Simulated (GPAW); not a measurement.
A run of GPAW 26.7.0 is set up as follows.

Contents of run.py:

```python
from ase import Atoms
from ase.eos import EquationOfState
from ase.io import Trajectory
from ase.units import GPa
from gpaw import GPAW, PW

atoms = Atoms(['Si'],
              cell=[[-1.62691493, 1.62691493, 1.32032985],
                    [1.62691493, -1.62691493, 1.32032985],
                    [1.62691493, 1.62691493, -1.32032985]],
              scaled_positions=[[0.0, 0.0, 0.0]],
              pbc=True)

traj = Trajectory('eos.traj', 'w')
volumes, energies = [], []
for x in [0.94, 0.96, 0.98, 1.0, 1.02, 1.04, 1.06]:
    a = atoms.copy()
    a.set_cell(atoms.cell * x**(1 / 3), scale_atoms=True)
    calc = GPAW(mode=PW(600),
                xc='MGGA_X_R2SCAN+MGGA_C_R2SCAN',
                kpts={'size': (13, 13, 13), 'gamma': True},
                occupations={'name': 'fermi-dirac', 'width': 0.05},
                nbands=8,
                convergence={'density': 1e-05, 'energy': 1e-05},
                maxiter=150,
                txt=f'eos-{x:.2f}.txt')
    a.calc = calc
    energies.append(a.get_potential_energy(force_consistent=True))
    volumes.append(a.get_volume())
    p = -a.get_stress()[:3].mean() / GPa
    calc.write(f'eos-{x:.2f}.gpw')
    traj.write(a)
    print(f'{x:.2f} {volumes[-1]:10.4f} A^3 {energies[-1]:14.6f} eV {p:9.3f} GPa', flush=True)

v0, e0, B = EquationOfState(volumes, energies, eos='birchmurnaghan').fit()
print(f'V0 = {v0:.4f} A^3, E0 = {e0:.6f} eV, B0 = {B / GPa:.2f} GPa')
```

Potentials or basis: GPAW PAW data sets (gpaw-data 1.2.1), pw.

Launch:

```bash
$ OMP_NUM_THREADS=1 python run.py
```

Q: What does it give for the equilibrium volume?

A: 14.07 Å³/atom (rough: see the caveat).

Q: What does it give for the bulk modulus at fixed shape and positions?

A: 93 GPa (rough).

Energy against volume, from the lowest point:
```csv
volume (Å³/atom),energy (meV/atom)
13.140,20.17
13.420,9.30
13.699,2.74
13.979,0.00
14.258,0.54
14.538,4.10
14.818,10.36
```

Caveat: the cell was scaled at fixed shape and fractional positions, which overstates the stiffness of a crystal with free parameters, most of all of layers and chains; the PAW data sets were made with another functional, which shifts forces and pressure a little.

The r2SCAN equation of state behind this took 6.8 min on one thread of Arm Neoverse V1. The host was shared with other jobs, which can slow a run.
